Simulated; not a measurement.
# CaF2 (Fluorite) (Fm-3m): single point with PBE

Aim: the single point of CaF2 (Fluorite) with PBE.

All numbers are computed with an electronic-structure code; they aren't measurements. Logs are shortened: lines on timing, memory, paths and dates and some standing lists are left out, and cuts for length are marked.

**1. Starting point**

The structure is cubic, space group Fm-3m (No. 225). Conventional cell: a = 5.462 Å, b = 5.462 Å, c = 5.462 Å, α = 90.00°, β = 90.00°, γ = 90.00°. Ca (site symmetry m-3m) has 8 F at 2.37 Å as nearest neighbours. F (site symmetry -43m) is surrounded by 4 Ca at 2.37 Å.

**2. Single point, PBE**

File input.yaml:

```yaml
crystal:
  lattice:
    - [0.0, 2.731, 2.731]
    - [2.731, 0.0, 2.731]
    - [2.731, 2.731, 0.0]
  atoms:
    - { symbol: Ca, position: [0.0, 0.0, 0.0] }
    - { symbol: F, position: [0.75, 0.75, 0.75] }
    - { symbol: F, position: [0.25, 0.25, 0.25] }
hamiltonian:
  xc: pbe
  pseudopotentials: { kind: paw }
kpoints:
  mp_grid: { grid: [8, 8, 8] }
scf:
  occupations: { method: gaussian, width: 0.03 }
output:
  forces: true
  stress: true
  eigenvalues: true
```

Potentials or basis: built-in PAW.

On the command line:

```
dft run input.yaml --threads 2 --pin off --max-ram 5632MiB --backend cpu --events-out ev --progress --plain --runs-dir out
```

Log:

```text
Warning: RAYON_NUM_THREADS=2 ignored (pool sized by the plan → 2); use --threads N
Engine: dft, aarch64-unknown-linux-gnu
Pseudopotentials: kind: paw
Pseudopotential: Ca, paw, valence charge 10, recommended cutoff 420 eV (normal), Ca.paw
Pseudopotential: F, paw, valence charge 7, recommended cutoff 420 eV (normal), F.paw
Functional definition: PBE
  parameter kappa = 0.804
  parameter beta = 0.06672455060314922
  exchange = pbe_x(kappa = kappa, mu = beta*pi^2/3)
  correlation = pbe_c(beta = beta)
Crystal: 3 atoms, lattice volume = 40.738 Å³
Basis set: ecut = 420 eV, 821 PW (Γ), exchange–correlation on 54×54×54 points (8 copies of the dense FFT grid, shifted against one another)
Bands: 16, of which v1, the nominal top of the filled ones, is band 12 counted from 1 (11 counted from 0)
Symmetry: 48 space group operations
Space group: Fm-3m (ITA 225), of the structure as read, at distance tolerance 3.4e-5 Å
k-points: 29 of 512
Non-local potential: Ca, projectors of the file, l = 0: 3, l = 1: 2, l = 2: 2
Non-local potential: F, projectors of the file, l = 0: 2, l = 1: 2, l = 2: 1
PAW form: soft (Blöchl's): semilocal exchange-correlation on the pseudo side does not see the compensation charge
PAW one-centre angular grid: Ca, 110 points (default); XC on 64 Gauss nodes
PAW one-centre angular grid: F, 110 points (default); XC on 64 Gauss nodes
Initial density: superposition of atomic densities (neutral atoms: chi_scale 0, normalization atom), corrected by the library's trained network
Initial wavefunctions: pseudopotential atomic-orbital guess
Functional: x = pbe(κ = 0.804, μ = 0.2195149727645171), c = pbe(β = 0.06672455060314922)
SCF iter   1: F=—  HF=-3439.803382 eV  |F-HF|=—  |Δ(HF+E_count)|=         —  Δρ=9.69e-4  dr2=2.52e-4  ethr=1.77e-3  ⟨swp⟩=7.2  Hψ=2888  notcnv=0
preconditioner: auto → none  [insulator: Δε(μ)=7.307 eV  Ē_g=18.425 eV  σ=0.030 eV  W_gap=1.00  n_scr=14 (ndim 8)  ℏωp=27.3 eV  f_vac=0.118  D(μ)=0.00/eV (n_scr^D=0)  ε∞_Penn≈3.2]
SCF iter   2: F=—  HF=-3439.803735 eV  |F-HF|=—  |Δ(HF+E_count)|=   3.52e-4  Δρ=1.26e-3  dr2=4.65e-4  ethr=1.05e-6  ⟨swp⟩=2.3  Hψ=1087  notcnv=0
SCF iter   3: F=—  HF=-3439.803645 eV  |F-HF|=—  |Δ(HF+E_count)|=   8.98e-5  Δρ=4.23e-4  dr2=5.95e-5  ethr=1.05e-6  ⟨swp⟩=2.0  Hψ=638  notcnv=0
SCF iter   4: F=—  HF=-3439.803418 eV  |F-HF|=—  |Δ(HF+E_count)|=   2.27e-4  Δρ=7.68e-5  dr2=1.54e-6  ethr=2.48e-7  ⟨swp⟩=2.1  Hψ=729  notcnv=0
SCF iter   5: F=—  HF=-3439.803421 eV  |F-HF|=—  |Δ(HF+E_count)|=   3.78e-6  Δρ=2.13e-5  dr2=1.17e-7  ethr=6.43e-9  ⟨swp⟩=2.7  Hψ=804  notcnv=0
SCF iter   6: F=-3439.803421 eV  HF=-3439.803421 eV  |F-HF|=5.52e-9  |Δ(HF+E_count)|=   1.84e-8  Δρ=5.38e-6  dr2=9.14e-9  ethr=4.17e-10  ⟨swp⟩=4.9  Hψ=1875  notcnv=0
SCF 1 converged in 6 iterations: F = -3439.803421 eV  dr2 = 9.14e-9
SCF converged after 6 iterations
Free energy (F): -3439.803421 eV
Harris-Foulkes:  -3439.803421 eV  (|F-HF|=5.52e-9)
Internal energy: -3439.803421 eV  (E = F + TS)
E sigma→0 (E₀):  -3439.803421 eV
Fermi energy:    6.976868 eV
--- Per-component energies (eV) ---
  E_band       = -186.473929
  E_kinetic    = 694.019875
  E_local      = -1788.710975  (includes V_loc(G=0)·N_el)
  E_nonlocal   = 210.139950
  E_hartree    = 636.788506
  E_xc         = -299.060012
  E_vxc        = -378.627920  (∫ρ·V_xc dr)
  E_paw        = -1259.594511  (= ΣΔE_a)
  E_vpaw       = -196.872850  (= ΣTr[D̂ρ^β])
  E_aug_tail   = 0.004108  (compensation charges beyond the density's cutoff)
  E_ewald      = -1633.390363
  E_smearing   = -0.000000  (= −TS)
  E_closure    = 0.000000  (closes the sum)
  Σ components = -3439.803421   (vs F -3439.803421, Δ=0.00e0)
--- Forces (eV/Å), atoms counted from 1 ---
  atom   1  Ca    -0.00000000     0.00000000    -0.00000000
  atom   2  F     -0.00000000    -0.00000000    -0.00000000
  atom   3  F     -0.00000000     0.00000000     0.00000000
  max |Σ_I F_I| component: 8.10e-18 eV/Å
--- Stress (GPa, compression-positive) ---
        2.204746       0.000000       0.000000
       -0.000000       2.204746      -0.000000
       -0.000000       0.000000       2.204746
  P = ⅓ Tr σ = 2.2047 GPa (22.047 kbar)
--- Band table (eV; the first three rows and the last of 29) ---
  k-point 0: bands = ["-32.7058", "-16.6003", "-15.8324", "-13.6442", "-13.6442", "-13.6442", "1.2228", "1.2228", "1.2228", "3.0718", "3.0718", "3.0718", "10.6272", "12.4974", "12.4974", "14.5514"]
  k-point 1: bands = ["-32.7009", "-16.6403", "-15.8717", "-13.6503", "-13.6503", "-13.5757", "1.2932", "1.2932", "1.3499", "2.8912", "3.0000", "3.0000", "11.0263", "12.5299", "12.5299", "14.4030"]
  k-point 2: bands = ["-32.6893", "-16.7076", "-15.9988", "-13.6650", "-13.6650", "-13.4036", "1.4774", "1.4774", "1.6497", "2.5139", "2.8182", "2.8182", "11.9287", "12.6070", "12.6070", "14.1677"]
  k-point 28: bands = ["-32.6617", "-16.5854", "-16.5854", "-13.7499", "-13.3096", "-13.3096", "1.0768", "1.2002", "2.2864", "2.2864", "3.0492", "3.2363", "11.7757", "13.0746", "13.2621", "13.2621"]
```

Run time: 0.73 s. Hardware: 2 threads of Arm Neoverse V1, shared host; peak memory 0.28 GiB.

Results:

```
Free energy            : -3439.8034 eV
Pressure               : 2.2 GPa
Band gap on the k mesh : 7.30 eV, indirect (least direct gap 7.56 eV)
```

Levels at points of the mesh, in eV from the valence-band top:
```
             k point  band 9  band 10  band 11  band 12  band 13  band 14  band 15  band 16
  (0.00, 0.00, 0.00)   -2.10    -0.25    -0.25    -0.25     7.30     9.17     9.17    11.23
 (0.00, 0.00, -0.50)   -1.28    -1.24    -0.84    -0.84     9.39     9.39     9.75    10.74
(0.00, -0.50, -0.50)   -1.65    -0.36    -0.36     0.00     8.13     9.52    10.08    10.87
```

Caveat: the pressure holds a Pulay correction of +0.6 GPa for the finite cutoff.
